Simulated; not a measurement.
A run of the program is set up as follows.

File input.yaml:

```yaml
crystal:
  lattice:
    - [6.32, 0.0, 0.0]
    - [0.0, 6.32, 0.0]
    - [0.0, 0.0, 26.3464]
  atoms:
    - { symbol: Sb, position: [0.0, 0.0, 0.303646798] }
    - { symbol: Sb, position: [0.0, 0.5, 0.303646798] }
    - { symbol: Sb, position: [0.5, 0.0, 0.303646798] }
    - { symbol: Sb, position: [0.5, 0.5, 0.303646798] }
    - { symbol: Sb, position: [0.0, 0.0, 0.4235872833] }
    - { symbol: Sb, position: [0.0, 0.5, 0.4235872833] }
    - { symbol: Sb, position: [0.5, 0.0, 0.4235872833] }
    - { symbol: Sb, position: [0.5, 0.5, 0.4235872833] }
    - { symbol: Sb, position: [0.0, 0.0, 0.5435277685] }
    - { symbol: Sb, position: [0.0, 0.5, 0.5435277685] }
    - { symbol: Sb, position: [0.5, 0.0, 0.5435277685] }
    - { symbol: Sb, position: [0.5, 0.5, 0.5435277685] }
    - { symbol: S, position: [0.3596721622, 0.5647331245, 0.6654875049] }
    - { symbol: H, position: [0.5, 0.5, 0.7039443719] }
    - { symbol: H, position: [0.5, 0.5, 0.627030638] }
hamiltonian:
  xc: pbe
  pseudopotentials: { kind: paw }
kpoints:
  mp_grid: { grid: [4, 4, 1] }
scf:
  occupations: { method: fermi_dirac, width: 0.05 }
output:
  forces: true
  eigenvalues: true
  write_density: true
  write_potential: true
  elf: true
  volumetric_format: npy
efield:
  axis: 3
  dipole_correction: true
  ramp_width: 0.04
```

Potentials or basis: built-in PAW.

The run is started by

```sh
$ dft run input.yaml --threads 4 --pin off --max-ram 11264MiB --backend cpu --events-out ev --progress --plain --runs-dir out
```

Task: Predict the work function of the upper face.

Result: 4.40 eV.

Task: Estimate the work function of the lower face.

Result: 4.45 eV.

Task: What does it give for the band gap on the k mesh?

Result: None (metal or under the smearing width).

Task: Predict the largest force.

Result: 1.399 eV/Å.

Task: Estimate the dipole across the slab.

Result: 0.011 e·Å.

Forces on the atoms (eV/Å):
```
Sb   0.005 -0.008  0.412
Sb  -0.001  0.010  0.388
Sb  -0.009  0.005  0.374
Sb   0.008 -0.008  0.409
Sb  -0.009  0.013  0.004
Sb  -0.003 -0.012  0.019
Sb   0.010  0.000  0.041
Sb   0.015 -0.004 -0.013
Sb  -0.004  0.002 -0.407
Sb   0.025 -0.001 -0.431
Sb   0.000 -0.001 -0.442
Sb   0.112 -0.064 -1.326
S    0.950 -0.430  0.933
H   -0.709  0.328 -0.748
H   -0.389  0.168  0.787
```

Spin-orbit coupling is left out, which matters for the levels of Sb.

Time and hardware: the run behind this (15 atoms in its input) took 68 s on 4 threads of AMD EPYC (Zen 3), with a peak memory of 2.7 GiB. The host was shared, so the time is rough. The program was a development build.
